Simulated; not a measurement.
# LaS: equation of state

How stiff is LaS in PBE, and what volume does it want? The cell is scaled to several volumes.

All numbers are computed with an electronic-structure code; they aren't measurements. Logs are shortened: lines on timing, memory, paths and dates and some standing lists are left out, and cuts for length are marked.

**1. The structure**

The cell holds a slab with vacuum, 4 atoms: a = 4.076 Å, b = 4.076 Å, c = 10.600 Å, α = 90.00°, β = 90.00°, γ = 90.00°.

**2. Single point, PBE, 41.38 Å³/atom (volume scaled by 0.94)**

The input, input.yaml:

```yaml
crystal:
  lattice:
    - [3.9923071044, 0.0, 0.0]
    - [0.0, 3.9923071044, 0.0]
    - [0.0, 0.0, 10.3838674448]
  atoms:
    - { symbol: La, position: [0.5, 0.0, 0.378409] }
    - { symbol: La, position: [0.0, 0.5, 0.621591] }
    - { symbol: S, position: [0.0, 0.5, 0.345438] }
    - { symbol: S, position: [0.5, 0.0, 0.654562] }
hamiltonian:
  xc: pbe
  pseudopotentials: { kind: paw }
kpoints:
  mp_grid: { grid: [7, 7, 3] }
scf:
  occupations: { method: fermi_dirac, width: 0.05 }
output:
  forces: true
  stress: true
  eigenvalues: true
```

Potentials or basis: built-in PAW.

Launch:

```sh
$ dft run input.yaml --threads 2 --pin off --max-ram 5120MiB --backend cpu --events-out ev --progress --plain --runs-dir out
```

Standard output:

```text
Warning: RAYON_NUM_THREADS=2 ignored (pool sized by the plan → 2); use --threads N
Engine: dft, x86_64-unknown-linux-gnu
Pseudopotentials: kind: paw
Pseudopotential: La, paw, valence charge 11, recommended cutoff 420 eV (normal), La.paw
Pseudopotential: S, paw, valence charge 6, recommended cutoff 420 eV (normal), S.paw
Functional definition: PBE
  parameter kappa = 0.804
  parameter beta = 0.06672455060314922
  exchange = pbe_x(kappa = kappa, mu = beta*pi^2/3)
  correlation = pbe_c(beta = beta)
Crystal: 4 atoms, lattice volume = 165.503 Å³
Basis set: ecut = 420 eV, 3243 PW (Γ), exchange–correlation on 54×54×144 points (8 copies of the dense FFT grid, shifted against one another)
Bands: 21, of which v1, the nominal top of the filled ones, is band 17 counted from 1 (16 counted from 0)
Symmetry: 16 space group operations
Space group: P4/nmm (ITA 129), of the structure as read, at distance tolerance 5.5e-5 Å
k-points: 20 of 147
Non-local potential: La, projectors of the file, l = 0: 3, l = 1: 2, l = 2: 2, l = 3: 3
Non-local potential: S, projectors of the file, l = 0: 2, l = 1: 2, l = 2: 2
PAW form: soft (Blöchl's): semilocal exchange-correlation on the pseudo side does not see the compensation charge
PAW one-centre angular grid: La, 590 points (default); XC on 64 Gauss nodes
PAW one-centre angular grid: S, 110 points (default); XC on 64 Gauss nodes
Initial density: superposition of atomic densities (neutral atoms: chi_scale 0, normalization atom), corrected by the library's trained network
Initial wavefunctions: pseudopotential atomic-orbital guess
Functional: x = pbe(κ = 0.804, μ = 0.2195149727645171), c = pbe(β = 0.06672455060314922)
SCF iter   1: F=—  HF=-14311.776069 eV  |F-HF|=—  |Δ(HF+E_count)|=         —  Δρ=3.17e-3  dr2=2.26e-2  ethr=1.77e-3  ⟨swp⟩=10.2  Hψ=2613  notcnv=0
preconditioner: auto → LDOS  [insulator: Δε(μ)=0.193 eV  Ē_g=11.201 eV  σ=0.050 eV  W_gap=0.72  n_scr=26 (ndim 8)  ℏωp=15.8 eV  f_vac=0.349  D(μ)=1.54/eV (n_scr^D=4)  ε∞_Penn≈3.0  β→1.0]
SCF iter   2: F=—  HF=-14311.780367 eV  |F-HF|=—  |Δ(HF+E_count)|=   4.30e-3  Δρ=1.90e-3  dr2=1.29e-2  ethr=6.65e-5  ⟨swp⟩=3.7  Hψ=1037  notcnv=0
SCF iter   3: F=—  HF=-14311.777468 eV  |F-HF|=—  |Δ(HF+E_count)|=   2.90e-3  Δρ=5.92e-4  dr2=1.72e-3  ethr=3.79e-5  ⟨swp⟩=3.0  Hψ=794  notcnv=0
SCF iter   4: F=—  HF=-14311.777201 eV  |F-HF|=—  |Δ(HF+E_count)|=   2.66e-4  Δρ=2.19e-4  dr2=1.18e-4  ethr=5.05e-6  ⟨swp⟩=2.5  Hψ=735  notcnv=0
SCF iter   5: F=—  HF=-14311.777186 eV  |F-HF|=—  |Δ(HF+E_count)|=   1.56e-5  Δρ=5.63e-5  dr2=1.01e-5  ethr=3.46e-7  ⟨swp⟩=2.0  Hψ=615  notcnv=0
SCF iter   6: F=—  HF=-14311.777228 eV  |F-HF|=—  |Δ(HF+E_count)|=   4.23e-5  Δρ=1.48e-5  dr2=2.82e-7  ethr=2.98e-8  ⟨swp⟩=2.5  Hψ=721  notcnv=0
SCF iter   7: F=-14311.777228 eV  HF=-14311.777228 eV  |F-HF|=1.09e-8  |Δ(HF+E_count)|=   1.85e-7  Δρ=3.37e-6  dr2=1.33e-8  ethr=2.94e-10  ⟨swp⟩=9.3  Hψ=2144  notcnv=0
SCF 1 converged in 7 iterations: F = -14311.777228 eV  dr2 = 1.33e-8
SCF converged after 7 iterations
Free energy (F): -14311.777228 eV
Harris-Foulkes:  -14311.777228 eV  (|F-HF|=1.09e-8)
Internal energy: -14311.761516 eV  (E = F + TS)
E sigma→0 (E₀):  -14311.769372 eV
Entropy (-TS):   -0.015712 eV (-3.928 meV/atom)
Fermi energy:    6.071609 eV
--- Per-component energies (eV) ---
  E_band       = -226.208734
  E_kinetic    = 606.569814
  E_local      = -3545.447710  (includes V_loc(G=0)·N_el)
  E_nonlocal   = 248.619077
  E_hartree    = 1538.744279
  E_xc         = -476.994135
  E_vxc        = -475.442632  (∫ρ·V_xc dr)
  E_paw        = -12034.488531  (= ΣΔE_a)
  E_vpaw       = -137.994703  (= ΣTr[D̂ρ^β])
  E_aug_tail   = 0.000003  (compensation charges beyond the density's cutoff)
  E_ewald      = -648.764312
  E_smearing   = -0.015712  (= −TS)
  E_closure    = 0.000000  (closes the sum)
  Σ components = -14311.777228   (vs F -14311.777228, Δ=0.00e0)
--- Forces (eV/Å), atoms counted from 1 ---
  atom   1  La     0.00000000     0.00000000    -0.30086641
  atom   2  La     0.00000000     0.00000000     0.30086641
  atom   3  S      0.00000000     0.00000000    -0.33211026
  atom   4  S      0.00000000     0.00000000     0.33211026
  max |Σ_I F_I| component: 0.00e0 eV/Å
--- Stress (GPa, compression-positive) ---
        3.972060       0.000000       0.000000
        0.000000       3.972060       0.000000
        0.000000       0.000000       1.745172
  P = ⅓ Tr σ = 3.2298 GPa (32.298 kbar)
--- Band table (eV; the first three rows and the last of 20) ---
  k-point 0: bands = ["-26.8474", "-26.7152", "-11.0396", "-10.6380", "-10.5858", "-10.5858", "-10.2811", "-10.2811", "-7.3820", "-7.1258", "1.8739", "2.5544", "2.9739", "2.9739", "3.2974", "3.2974", "4.3611", "5.7450", "6.3463", "7.1723", "7.1723"]
  k-point 1: bands = ["-26.8474", "-26.7152", "-11.0396", "-10.6380", "-10.5858", "-10.5858", "-10.2811", "-10.2811", "-7.3818", "-7.1258", "1.8561", "2.5663", "2.9738", "2.9738", "3.2975", "3.2975", "4.3612", "5.7446", "6.6752", "7.1736", "7.1736"]
  k-point 2: bands = ["-26.8332", "-26.7138", "-11.0730", "-10.9907", "-10.5514", "-10.4678", "-10.4106", "-10.2748", "-7.0806", "-6.9140", "1.8798", "2.2087", "2.6007", "2.6986", "2.7224", "2.9098", "4.9155", "6.1783", "6.4994", "6.9528", "7.2220"]
  k-point 19: bands = ["-26.7090", "-26.7023", "-11.1959", "-11.1163", "-10.8979", "-10.6718", "-10.6693", "-10.5395", "-7.1486", "-7.1198", "2.2261", "2.4455", "2.6881", "2.7124", "2.8328", "3.0819", "5.1349", "5.2866", "7.5396", "7.5730", "7.8836"]
```

Wall time 5.9 s (2 threads of Intel Xeon at 2.50GHz (Skylake/Cascade Lake), shared host); peak memory 0.46 GiB.

Results:

```yaml
Free_energy: -14311.7772 eV
Largest_force: 0.332 eV/Å
Band_gap_on_the_k_mesh: none (metal or under the smearing width)
```

**3. Single point, PBE, 42.26 Å³/atom (volume scaled by 0.96)**

input.yaml, as its differences from that of step 2:

```diff
@@ -2,5 +2,5 @@
   lattice:
-    - [3.9923071044, 0.0, 0.0]
-    - [0.0, 3.9923071044, 0.0]
-    - [0.0, 0.0, 10.3838674448]
+    - [4.0204228695, 0.0, 0.0]
+    - [0.0, 4.0204228695, 0.0]
+    - [0.0, 0.0, 10.4569956812]
   atoms:
```

Potentials or basis: built-in PAW.

Launch:

```sh
$ dft run input.yaml --threads 2 --pin off --max-ram 5120MiB --backend cpu --events-out ev --progress --plain --runs-dir out
```

It took 6.1 s on 2 threads of Intel Xeon at 2.50GHz (Skylake/Cascade Lake), shared host; peak memory 0.46 GiB.

Results (log left out):

| Quantity | Value |
| --- | --- |
| Free energy | -14311.8353 eV |
| Largest force | 0.216 eV/Å |
| Band gap on the k mesh | none (metal or under the smearing width) |

**4. Single point, PBE, 43.14 Å³/atom (volume scaled by 0.98)**

input.yaml, as its differences from that of step 3:

```diff
@@ -2,5 +2,5 @@
   lattice:
-    - [4.0204228695, 0.0, 0.0]
-    - [0.0, 4.0204228695, 0.0]
-    - [0.0, 0.0, 10.4569956812]
+    - [4.0481508, 0.0, 0.0]
+    - [0.0, 4.0481508, 0.0]
+    - [0.0, 0.0, 10.5291151718]
   atoms:
```

Launch:

```sh
$ dft run input.yaml --threads 2 --pin off --max-ram 5120MiB --backend cpu --events-out ev --progress --plain --runs-dir out
```

Run time: 6.4 s. Hardware: 2 threads of Intel Xeon at 2.50GHz (Skylake/Cascade Lake), shared host; peak memory 0.47 GiB.

The run converged. Its results:

```yaml
Free_energy: -14311.8695 eV
Largest_force: 0.109 eV/Å
Band_gap_on_the_k_mesh: none (metal or under the smearing width)
```

**5. Single point, PBE, 44.02 Å³/atom**

input.yaml, as its differences from that of step 4:

```diff
@@ -2,5 +2,5 @@
   lattice:
-    - [4.0481508, 0.0, 0.0]
-    - [0.0, 4.0481508, 0.0]
-    - [0.0, 0.0, 10.5291151718]
+    - [4.075504, 0.0, 0.0]
+    - [0.0, 4.075504, 0.0]
+    - [0.0, 0.0, 10.60026]
   atoms:
```

Launch:

```sh
$ dft run input.yaml --threads 2 --pin off --max-ram 5120MiB --backend cpu --events-out ev --progress --plain --runs-dir out
```

Wall time 6.4 s (2 threads of Intel Xeon at 2.50GHz (Skylake/Cascade Lake), shared host); peak memory 0.47 GiB.

Results (log left out):

| Quantity | Value |
| --- | --- |
| Free energy | -14311.8821 eV |
| Largest force | 0.023 eV/Å |
| Band gap on the k mesh | none (metal or under the smearing width) |

**6. Single point, PBE, 44.90 Å³/atom (volume scaled by 1.02)**

input.yaml, as its differences from that of step 5:

```diff
@@ -2,5 +2,5 @@
   lattice:
-    - [4.075504, 0.0, 0.0]
-    - [0.0, 4.075504, 0.0]
-    - [0.0, 0.0, 10.60026]
+    - [4.1024948793, 0.0, 0.0]
+    - [0.0, 4.1024948793, 0.0]
+    - [0.0, 0.0, 10.6704624432]
   atoms:
```

Potentials or basis: built-in PAW.

Launch:

```sh
$ dft run input.yaml --threads 2 --pin off --max-ram 5120MiB --backend cpu --events-out ev --progress --plain --runs-dir out
```

It took 6.5 s on 2 threads of Intel Xeon at 2.50GHz (Skylake/Cascade Lake), shared host; peak memory 0.47 GiB.

Results (log left out):

```yaml
Free_energy: -14311.8755 eV
Largest_force: 0.117 eV/Å
Band_gap_on_the_k_mesh: none (metal or under the smearing width)
```

**7. Single point, PBE, 45.78 Å³/atom (volume scaled by 1.04)**

input.yaml, as its differences from that of step 6:

```diff
@@ -2,5 +2,5 @@
   lattice:
-    - [4.1024948793, 0.0, 0.0]
-    - [0.0, 4.1024948793, 0.0]
-    - [0.0, 0.0, 10.6704624432]
+    - [4.1291352029, 0.0, 0.0]
+    - [0.0, 4.1291352029, 0.0]
+    - [0.0, 0.0, 10.7397531019]
   atoms:
@@ -21 +21,5 @@
   eigenvalues: true
+  write_density: true
+  write_potential: true
+  elf: true
+  volumetric_format: npy
```

Launch:

```sh
$ dft run input.yaml --threads 2 --pin off --max-ram 5120MiB --backend cpu --events-out ev --progress --plain --runs-dir out
```

Wall time 8.5 s (2 threads of Intel Xeon at 2.50GHz (Skylake/Cascade Lake), shared host); peak memory 0.48 GiB.

Results (log left out):

| Quantity | Value |
| --- | --- |
| Free energy | -14311.8515 eV |
| Largest force | 0.203 eV/Å |
| Band gap on the k mesh | none (metal or under the smearing width) |

**8. Single point, PBE, 46.66 Å³/atom (volume scaled by 1.06)**

input.yaml, as its differences from that of step 7:

```diff
@@ -2,5 +2,5 @@
   lattice:
-    - [4.1291352029, 0.0, 0.0]
-    - [0.0, 4.1291352029, 0.0]
-    - [0.0, 0.0, 10.7397531019]
+    - [4.1554361362, 0.0, 0.0]
+    - [0.0, 4.1554361362, 0.0]
+    - [0.0, 0.0, 10.808161017]
   atoms:
@@ -21,5 +21 @@
   eigenvalues: true
-  write_density: true
-  write_potential: true
-  elf: true
-  volumetric_format: npy
```

Launch:

```sh
$ dft run input.yaml --threads 2 --pin off --max-ram 5120MiB --backend cpu --events-out ev --progress --plain --runs-dir out
```

Run time: 7.8 s. Hardware: 2 threads of Intel Xeon at 2.50GHz (Skylake/Cascade Lake), shared host; peak memory 0.48 GiB.

The run converged. Its results:

```yaml
Free_energy: -14311.8120 eV
Largest_force: 0.283 eV/Å
Band_gap_on_the_k_mesh: none (metal or under the smearing width)
```

**9. Equation of state, PBE**

Potentials or basis: built-in PAW.

This step only gathers the single runs of the series.

What came out:

```yaml
Equilibrium_volume: 44.14 Å³/atom
Bulk_modulus_at_fixed_shape_and_positions: 43 GPa
Pressure_derivative_of_the_bulk_modulus: 4.4
```

Energy against volume, from the lowest point:
| volume (Å³/atom) | energy (meV/atom) |
| --- | --- |
| 41.376 | 26.22 |
| 42.256 | 11.69 |
| 43.137 | 3.16 |
| 44.017 | 0.00 |
| 44.897 | 1.67 |
| 45.778 | 7.66 |
| 46.658 | 17.54 |

Caveat: the cell was scaled at fixed shape and fractional positions, which overstates the stiffness of a crystal with free parameters, most of all of layers and chains.
